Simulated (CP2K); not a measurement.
Crystal: Te2Au.

```
Au Te
1.0
     4.22056    0.00000    0.00000
     1.91177    3.76274    0.00000
    -0.00287   -0.00176    5.07030
Au Te
1 2
Direct
  0.00000 0.00000 0.00000
  0.31065 0.31065 0.71167
  0.68935 0.68935 0.28833
```

```yaml
Program: CP2K 2026.2
Task: single point
Functional: PBEsol
Potentials_or_basis: POTENTIAL_UZH Au GTH-PBE-q11, Te GTH-PBE-q6; TZVP-MOLOPT-PBE-GTH basis
Density_cutoff: 6803 eV
k_mesh: 7 × 7 × 5
Occupations: fermi-dirac, width 0.05 eV
Spin: no spin polarisation
```

On this cell: pressure 0.7 GPa; largest force 0.501 eV/Å; band gap on the k mesh none (metal or under the smearing width).

The same run follows on a disturbed copy (atoms moved at random, drawn with an rms of 0.05 Å):

```xyz
3
Lattice="4.2206 0.0000 0.0000 1.9118 3.7627 0.0000 -0.0029 -0.0018 5.0703" Properties=species:S:1:pos:R:3 pbc="T T T"
Au    0.0478    0.0317    0.0298
Te    1.8945    1.1735    3.6108
Te    4.2255    2.6167    1.4488
```

Task: What changes?

Result: The energy (extrapolated to zero smearing) moves by +7.8 meV/atom; pressure 1.1 GPa; largest force 0.784 eV/Å; band gap on the k mesh none (metal or under the smearing width).

Forces in eV/Å, atoms in the order of the input:
```
Au  -0.391 -0.179  0.019
Te   0.585  0.344 -0.394
Te  -0.193 -0.165  0.375
```

Stress tensor (GPa, compression positive):
```
 2.27  2.61 -2.19
 2.61 -0.36 -1.41
-2.19 -1.41  1.46
```

Caveats: the potentials were made for another functional, which shifts forces and pressure; the basis of atomic orbitals isn't converged, which shifts pressures, moduli and gaps.

Time and hardware: of two timed runs behind this (PBEsol single point; inputs of 3 atoms), the shorter took 36 s of wall time and the longer 40 s, on one thread of Arm Neoverse V2. Launch command: `OMP_NUM_THREADS=1 cp2k.psmp -i te2au_scf.inp -o te2au_scf.out`. The hosts were shared, so the times are rough.
